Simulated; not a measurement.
**Step by step: ZrCl2, relaxation of cell and atoms**

The calculation used DFT, LDA, all-electron LAPW, scalar-relativistic.

Command: `dft run input.yaml --threads 1 --pin off --max-ram 3072MiB --backend cpu --events-out ev --progress --plain --runs-dir out` The run took about 130 s on 1 thread of a shared machine.

```yaml
crystal:
  lattice:
    - [1.691, 0.9762993052, 6.46]
    - [-1.691, 0.9762993052, 6.46]
    - [0.0, -1.9525986104, 6.46]
  atoms:
    - { symbol: Zr, position: [0.0, 0.0, 0.0] }
    - { symbol: Cl, position: [0.421, 0.421, 0.421] }
    - { symbol: Cl, position: [0.246, 0.246, 0.246] }
kpoints:
  mp_grid: { grid: [9, 9, 9] }
scf:
  occupations: { method: fermi_dirac, width: 0.02 }
hamiltonian:
  xc: lda
  pseudopotentials: { kind: all_electron, lapw: { basis_error: 0.001 } }
output:
  forces: true
  stress: true
relax:
  f_tol: 0.005
  max_steps: 80
  cell: {}
```

The cell comes from COD entry 1530902, which wasn't checked; take it as a given geometry.

Each frame lists the cell vectors (Å), then Cartesian positions (Å) and forces (eV/Å). Free energies count from the first step, -122871.6155 eV.

The walk took 6 evaluations in all; steps that aren't listed are left out.

Step 1: E = 0.0 meV, P = -3.48 GPa

```
cell 1.6910 0.9763 6.4600 -1.6910 0.9763 6.4600 0.0000 -1.9526 6.4600
Zr    0.0000    0.0000    0.0000     0.000   0.000   0.054
Cl    0.0000    0.0000    8.1590     0.000   0.000  -0.339
Cl    0.0000    0.0000    4.7675     0.000   0.000   0.284
```

Step 2:

```
cell 1.6341 0.9434 6.3554 -1.6341 0.9434 6.3554 0.0000 -1.8869 6.3554
Zr    0.0000    0.0000    0.0034
Cl    0.0000    0.0000    8.0574
Cl    0.0000    0.0000    4.6563
```

Step 3: E = -28.5 meV, P = -0.39 GPa

```
cell 1.6663 0.9620 6.3729 -1.6663 0.9620 6.3729 0.0000 -1.9240 6.3729
Zr    0.0000    0.0000    0.0020     0.000   0.000   0.004
Cl    0.0000    0.0000    8.0619     0.000   0.000  -0.052
Cl    0.0000    0.0000    4.6882     0.000   0.000   0.048
```

Step 4: E = -29.4 meV, P = -0.17 GPa

```
cell 1.6662 0.9620 6.3315 -1.6662 0.9620 6.3315 0.0000 -1.9240 6.3315
Zr    0.0000    0.0000    0.0021     0.000   0.000   0.000
Cl    0.0000    0.0000    8.0171     0.000   0.000  -0.027
Cl    0.0000    0.0000    4.6502     0.000   0.000   0.027
```

Give the energy and forces of step 2.

E = -2.5 meV, P = 2.94 GPa
```
Zr    0.0000    0.0000    0.0034     0.000   0.000  -0.039
Cl    0.0000    0.0000    8.0574     0.000   0.000   0.107
Cl    0.0000    0.0000    4.6563     0.000   0.000  -0.068
```

How does the relaxation end?

It converges, with a = 3.335 Å, b = 3.335 Å, c = 18.886 Å, α = 90.00°, β = 90.00°, γ = 120.00° (conventional cell, space group R3m). The last solve (on a basis chosen afresh for the final cell, so its energy is not quite comparable) gives E = -29.7 meV, P = 0.00 GPa:
```
cell 1.6673 0.9626 6.2954 -1.6673 0.9626 6.2954 0.0000 -1.9252 6.2954
Zr    0.0000    0.0000    0.0021     0.000   0.000  -0.001
Cl    0.0000    0.0000    7.9763     0.000   0.000   0.000
Cl    0.0000    0.0000    4.6188     0.000   0.000   0.001
```
